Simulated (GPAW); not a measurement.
Runs of GPAW 26.7.0 on InP. Symmetry: F-43m, No. 216, cubic system. Conventional cell: a = 5.861 Å, b = 5.861 Å, c = 5.861 Å, α = 90.00°, β = 90.00°, γ = 90.00°. In (site symmetry -43m) is surrounded by 4 P at 2.54 Å. P (site symmetry -43m) has 4 In at 2.54 Å as nearest neighbours. 

```tsv
task	level	potentials or basis	spin	cell	k mesh	maxiter	optimizer	fmax	max steps	convergence	other keys	mesh quality	gap on the mesh (eV)	pressure (GPa)	relaxed volume (Å³/atom)
relaxation of cell and atoms	revPBE	the program's PAW data sets (release 1.2.1) made for this functional, pw	off	relaxed	8 × 8 × 8	150	BFGS	0.02 eV/Å	60	density=1e-05 forces=0.0001	-	not flagged	0.45	0.0	26.89
relaxation of cell and atoms	LDA	the program's PAW data sets (release 1.2.1) made for this functional, pw	off	relaxed	8 × 8 × 8	150	BFGS	0.01 eV/Å	40	density=1e-05 forces=0.0001	-	not flagged	(c)	0.0	24.62
relaxation of cell and atoms	RPBE	the program's PAW data sets (release 1.2.1) made for this functional, pw	off	relaxed to 20 GPa	8 × 8 × 8	150	BFGS	0.02 eV/Å	40	density=1e-05 forces=0.0001	-	not flagged	1.58	19.9	-
band structure	PBE	GPAW PAW data sets (gpaw-data 1.2.1), pw	off	as given	8 × 8 × 8	150	-	-	-	-	-	not flagged	(a)	3.0	-
band structure	PBE	GPAW PAW data sets (gpaw-data 1.2.1), pw	SOC, no magnetisation	as given	6 × 6 × 6	150	-	-	-	-	-	not flagged	(b)	3.0	-
band structure	revPBE	the program's PAW data sets (release 1.2.1) made for this functional, pw	off	as given	8 × 8 × 8	150	-	-	-	-	-	not flagged	0.81	4.4	-
single point	PBE	GPAW PAW data sets (gpaw-data 1.2.1), pw	off	as given	4 × 4 × 4	50	-	-	-	-	several, not listed	coarse	0.70	3.2	-
band structure	PBEsol	PAW data sets generated in the run's folder for this functional, pw	SOC, no magnetisation	as given	6 × 6 × 6	150	-	-	-	-	-	not flagged	0.58	0.4	-
band structure	LDA	the program's PAW data sets (release 1.2.1) made for this functional, pw	off	as given	8 × 8 × 8	150	-	-	-	-	-	not flagged	0.48	(d)	-
```

Alike in all rows: cutoff (eV) 600; smearing fermi-dirac 0.05 eV.

**Question.** Estimate the missing entries.

**Answer.** (a) 0.71; (b) 0.68; (c) 0.60; (d) -1.5.

Caveats: some runs use coarse meshes; spin-orbit coupling is left out, which moves the levels of the heavy elements (some runs); the real-space grid changes only in steps as the cell moves (some runs); spin-orbit coupling was added after a scalar SCF, so levels and gaps hold it while energy, forces, pressure and moments don't (some runs); this program's spin-orbit splittings come out too wide for heavy elements (some runs).

A k mesh can miss the band edges, and rows without SOC leave out spin-orbit coupling on In.

Timing: 9 timed runs behind this (inputs of 2 atoms) took 6.3 to 66 s of wall time each (median 55 s), on one thread of Arm Neoverse V1. For example: PBE single point, 6.3 s; LDA band structure, 45 s; PBEsol band structure, 51 s; revPBE band structure, 55 s; revPBE cell relaxation, 63 s; RPBE cell relaxation, 66 s. Each time covers all that its run computed. The hosts were shared with other jobs.
